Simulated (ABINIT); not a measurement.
# TiFe (Pm-3m) in ABINIT: notebook, part 2 of 2

ABINIT 10.8.3 (patched build). The steps go on from the part before.

## Step 3: Optical spectrum, PBEsol, collinear spin, ferromagnetic start

File run.abi:

```
# Datasets
ndtset 3

# Pseudopotentials
pp_dirpath "./"
pseudos "Fe.upf, Ti.upf"

# Structure
acell 3*1.0 Angstrom
rprim
     2.9760000000     0.0000000000     0.0000000000
     0.0000000000     2.9760000000     0.0000000000
     0.0000000000     0.0000000000     2.9760000000
ntypat 2
znucl 26 22
natom 2
typat 1 2
xred
            0.0            0.0            0.0
            1/2            1/2            1/2

# Plane-wave basis
ecut 41.0

# k points
ngkpt 16 16 16
nshiftk 1
shiftk 0.5 0.5 0.5
istwfk *1

# Exchange and correlation
ixc -116133

# Bands and occupations
occopt 4
tsmear 0.1 eV

# Spin
nsppol 2
spinat
     0.0000000000     0.0000000000     3.0000000000
     0.0000000000     0.0000000000     1.0000000000

# SCF cycle
nstep 80

# Output
iomode 3
prteig 0
prtebands 0

# Dataset 1: ground state
nband1 19
tolvrs1 1.0e-12
prtden1 1
prtwf1 0
kptopt1 1

# Dataset 2: empty bands at fixed density
iscf2 -3
getden2 1
nband2 24
nbdbuf2 4
tolwfr2 1.0e-12
nstep2 120
prtden2 0
kptopt2 1

# Dataset 3: wave functions and velocity matrix elements in the full zone
optdriver3 8
wfk_task3 "wfk_optics_fullbz"
getwfk3 2
nband3 20
kptopt3 1
prtevk3 1
inclvkb3 2
```

File optic.abi:

```
&FILES
 ddkfile_1 = 'runo_DS3_1_EVK.nc',
 ddkfile_2 = 'runo_DS3_2_EVK.nc',
 ddkfile_3 = 'runo_DS3_3_EVK.nc',
 wfkfile = 'runo_DS3_WFK.nc'
/
&PARAMETERS
 broadening = 0.003675,
 domega = 0.002,
 maxomega = 0.8,
 scissor = 0.000000,
 tolerance = 0.002
/
&COMPUTATIONS
 num_lin_comp = 1,
 lin_comp = 11,
 num_nonlin_comp = 0
/
```

Potentials or basis: PseudoDojo NC SR PBEsol v0.4.1 standard.

The run is started by

```
mpirun --bind-to none -np 4 abinit run.abi > log 2>&1
optic optic.abi > optic.log 2>&1
```

run.abo:

```text
.Version 10.8.3 of ABINIT
 DATASET    1 : space group Pm -3 m (#221); Bravais cP (primitive cubic)
================================================================================
 Values of the parameters that define the memory need for DATASET  1.
     intxc =       0    ionmov =       0      iscf =       7    lmnmax =       6
     lnmax =       6     mgfft =      36  mpssoang =       3    mqgrid =    3001
     natom =       2  nloc_mem =       1    nspden =       2   nspinor =       1
    nsppol =       2      nsym =      48    n1xccc =    2501    ntypat =       2
    occopt =       4   xclevel =       2
       mpw =        2272          nfft =       46656          nkpt =         120
================================================================================
================================================================================
[... 13 lines left out ...]
 DATASET    3 : space group Pm -3 m (#221); Bravais cP (primitive cubic)
================================================================================
 Values of the parameters that define the memory need for DATASET  3.
     intxc =       0    ionmov =       0      iscf =       7    lmnmax =       6
     lnmax =       6     mgfft =      36  mpssoang =       3    mqgrid =    3001
     natom =       2  nloc_mem =       1    nspden =       2   nspinor =       1
    nsppol =       2      nsym =      48    n1xccc =    2501    ntypat =       2
    occopt =       4   xclevel =       2
       mpw =        2272          nfft =       46656          nkpt =         120
================================================================================
================================================================================

--------------------------------------------------------------------------------
------------- Echo of variables that govern the present computation ------------
--------------------------------------------------------------------------------
 -outvars: echo values of preprocessed input variables --------
            acell      1.8897261259E+00  1.8897261259E+00  1.8897261259E+00 Bohr
              amu      5.58470000E+01  4.78800000E+01
             ecut      4.10000000E+01 Hartree
           getden1          0
           getden2          1
           getden3          0
           getwfk1          0
           getwfk2          0
           getwfk3          2
             iscf1          7
             iscf2         -3
             iscf3          7
              ixc     -116133
           jdtset        1    2    3
                       outvar_i_n : Printing only first  50 k-points.
         kptrlatt       16    0    0      0   16    0      0    0   16
[... 1018 lines left out ...]
...

--- !EnergyTermsDC
iteration_state     : {dtset: 2, }
comment             : '"Double-counting" decomposition of free energy'
band_energy         : -1.77274312593764E+01
Ewald energy        : -1.28281233584895E+02
psp_core            :  4.69384190178563E+00
xc_dc               : -4.32334871720761E+01
internal            : -1.84548310114562E+02
'-kT*entropy'       : -1.71858495758838E-06
total_energy_dc     : -1.84548311833147E+02
...

================================================================================
== DATASET  3 ==================================================================

--- !DatasetInfo
iteration_state: {dtset: 3, }
dimensions: {natom: 2, nkpt: 120, mband: 20, nsppol: 2, nspinor: 1, nspden: 2, mpw: 2272, }
cutoff_energies: {ecut:  41.0, pawecutdg:  -1.0, }
electrons: {nelect:   2.80000000E+01, charge:   0.00000000E+00, occopt:   4.00000000E+00, tsmear:   3.67493222E-03, }
meta: {optdriver: 8, wfk_task: 7, }
...

 mkfilename : getwfk/=0, take file _WFK from output of DATASET   2.

--------------------------------------------------------------------------------

 Computation of velocity matrix elements (DDK)

 Parameters extracted from the Abinit header:
    ecut:     41.0
    nkpt:    4096
    mband:   24
    nsppol:  2
    nspinor: 1
    useylm:  0
    inclvkb: 2
    bmin: 1, bmax: 24
    Computing diagonal and off-diagonal matrix elements
    Between band index bmin: 1, bmax: 24

== END DATASET(S) ==============================================================
================================================================================

 -outvars: echo values of variables after computation  --------
            acell      1.8897261259E+00  1.8897261259E+00  1.8897261259E+00 Bohr
           etotal1    -1.8454831183E+02
           etotal2    -1.8454831183E+02
           etotal3     0.0000000000E+00
            fcart1    -0.0000000000E+00 -0.0000000000E+00 -0.0000000000E+00
                      -0.0000000000E+00 -0.0000000000E+00 -0.0000000000E+00
            fcart3     0.0000000000E+00  0.0000000000E+00  0.0000000000E+00
                       0.0000000000E+00  0.0000000000E+00  0.0000000000E+00
            rprim      2.9760000000E+00  0.0000000000E+00  0.0000000000E+00
                       0.0000000000E+00  2.9760000000E+00  0.0000000000E+00
                       0.0000000000E+00  0.0000000000E+00  2.9760000000E+00
           strten1     4.3105684782E-04  4.3105684782E-04  4.3105684782E-04
                       0.0000000000E+00  0.0000000000E+00  0.0000000000E+00
           strten3     0.0000000000E+00  0.0000000000E+00  0.0000000000E+00
                       0.0000000000E+00  0.0000000000E+00  0.0000000000E+00
           xangst      0.0000000000E+00  0.0000000000E+00  0.0000000000E+00
                       1.4880000000E+00  1.4880000000E+00  1.4880000000E+00
             xred      0.0000000000E+00  0.0000000000E+00  0.0000000000E+00
                       5.0000000000E-01  5.0000000000E-01  5.0000000000E-01
 Calculation completed.
```

What came out:

```
Free energy : -5021.8154 eV
Pressure    : -12.7 GPa
Net moment  : 0.00 μB per cell
```

Dielectric function (mean over the directions given):
| energy (eV) | real part | imaginary part |
| --- | --- | --- |
| 0.33 | 75.29 | 21.37 |
| 1.31 | 35.22 | 35.76 |
| 2.29 | 6.46 | 40.30 |
| 3.37 | -1.53 | 19.24 |
| 4.35 | -12.29 | 15.95 |
| 5.44 | -7.65 | 5.80 |
| 6.42 | -3.89 | 2.96 |
| 7.51 | -2.94 | 3.27 |
| 8.49 | -2.10 | 1.39 |
| 9.58 | -0.17 | 1.40 |
| 10.56 | -0.58 | 2.63 |
| 11.65 | -0.56 | 1.62 |
| 12.63 | -0.88 | 1.64 |
| 13.71 | -0.56 | 1.32 |
| 14.69 | -0.60 | 1.15 |
| 15.78 | -0.35 | 0.88 |
| 16.76 | -0.16 | 0.96 |
| 17.85 | -0.47 | 1.04 |
| 18.83 | -0.52 | 0.43 |
| 19.92 | -0.18 | 0.17 |

Caveat: the intraband (Drude) term is left out; the starting moments collapsed, and a magnetic state may lie lower; small starting moments can end in a higher magnetic state in this program; spectra need much finer meshes, so this one isn't converged; independent-particle spectra lack excitons.
